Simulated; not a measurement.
Crystal: TiNi.

```xyz
4
Lattice="2.8837 0.0000 0.0000 0.0000 4.1062 0.0000 -0.6446 0.0000 4.6227" Properties=species:S:1:pos:R:3 pbc="T T T"
Ni   -0.0011    3.0796    0.8080
Ni    2.2402    1.0266    3.8146
Ti    1.5161    1.0266    1.3017
Ti    0.7230    3.0796    3.3209
```

Base run:

```yaml
Program: an electronic-structure code
Functional: PBEsol
Potentials_or_basis: all-electron LAPW, inner shells corrected to Dirac's equation
Cutoff: 274 eV (chosen from the basis error)
Basis_error_allowed: 0.002 eV/atom
k_mesh: 9 × 7 × 6
Occupations: fermi-dirac, width 0.05 eV
Spin: collinear spin, ferromagnetic start
Starting_moments: "[1.0, 1.0, 1.0, 1.0] μB"
```

Its results: pressure -5.9 GPa; net moment 0.00 μB per cell; largest force 0.143 eV/Å.

Task: After a change of settings the same cell gave: pressure -3.6 GPa; net moment 0.00 μB per cell; largest force 0.091 eV/Å. Which change was it?
A. potentials or basis from all-electron LAPW, inner shells corrected to Dirac's equation to all-electron LAPW, scalar-relativistic
B. potentials or basis from all-electron LAPW, inner shells corrected to Dirac's equation to all-electron LAPW, non-relativistic
C. potentials or basis from all-electron LAPW, inner shells corrected to Dirac's equation to all-electron PAW datasets made for the crystal

Result: B.

Caveats: the starting moments weren't kept.

Run times: 4 timed runs behind this (PBEsol band structure; inputs of 4 atoms) took 49 to 53 s of wall time each, on 4 threads of Arm Neoverse V2. Launch command: `dft run input.yaml --threads 4 --pin off --max-ram 12288MiB --backend cpu --events-out ev --progress --plain --runs-dir out`. The hosts were shared, so the times are rough. The program was a development build.
